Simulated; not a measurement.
Crystal: La2O3.

```
La O
1.0
     3.93078    0.00000    0.00000
    -1.96539    3.40415    0.00000
     0.00000    0.00000    6.11195
La O
2 3
Direct
  0.33333 0.66667 0.24624
  0.66667 0.33333 0.75376
  0.00000 0.00000 0.00000
  0.33333 0.66667 0.64589
  0.66667 0.33333 0.35411
```

The cell is a database's computed one.

Base run:

| Property | Result |
| --- | --- |
| Program | unnamed code |
| Functional | PBEsol |
| Potentials or basis | all-electron LAPW, scalar-relativistic |
| Cutoff | 258 eV |
| Density cutoff | 1033 eV |
| Basis error allowed | 0.002 eV/atom |
| k mesh | 8 × 8 × 5 |
| Occupations | fermi-dirac, width 0.05 eV |
| Spin | no spin polarisation |

Its results: band gap on the k mesh 3.81 eV, indirect (least direct gap 3.96 eV); pressure -3.0 GPa; largest force 0.092 eV/Å.

**Question.** After a change of settings the same cell gave: band gap on the k mesh 3.78 eV, indirect (least direct gap 3.92 eV); pressure -6.3 GPa; largest force 0.167 eV/Å. Which change was it?
A. functional from PBEsol to PBE
B. functional from PBEsol to LDA
C. functional from PBEsol to PBE; basis error allowed from 0.002 eV/atom to 0.001 eV/atom
D. functional from PBEsol to r2SCAN

**Answer.** B.

LDA binds more tightly than PBEsol, so the same cell stands under less pressure.

Caveats: spin-orbit coupling is left out, which moves the levels of the heavy elements.

Not every run made on this cell is shown here.

Time and hardware: 7 timed runs behind this (inputs of 5 atoms) took 8 to 39 s of wall time each (median 21 s), on 4 threads of various AMD EPYC, Arm Neoverse and Intel Xeon processors. Among them: PBEsol single point, 8 s; PBE band structure, 21 s; PBEsol band structure, 23 s; PBE single point, 39 s. The times give a sense of scale, and aren't a controlled comparison. The hosts were shared, and the program was a development build.
